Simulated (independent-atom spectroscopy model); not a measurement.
# Electron backscattering and penetration of Ba₄Sb₂O

Material: Ba₄Sb₂O, density 5.72 g/cm³ (from a cell in the Crystallography Open Database). Simulated by single-scattering Monte Carlo in a thick homogeneous target (6000 tracks per energy, so values carry statistical noise): Dirac partial-wave elastic cross sections of free atoms and continuous slowing down by the Joy-Luo formula, without straggling or secondary electrons. Tracks are followed down to 3 % of the beam energy or 100 eV, whichever is larger.

Beam tilt 30° from the normal.

```
beam (keV)  backscatter coefficient  mean exit energy / beam energy  depth holding 99 % of tracks (nm)  median deposition depth (nm)  radius holding 90 % of exits (nm)
         3                     0.44                            0.74                                 95                            26                                 47
         5                     0.43                            0.74                                200                            56                                100
        10                     0.45                            0.75                                550                           160                                300
```

Run: 0.82 s of CPU time on 1 thread of Intel(R) Xeon(R) Processor @ 2.60GHz (shared host), peak memory 0.87 GiB.
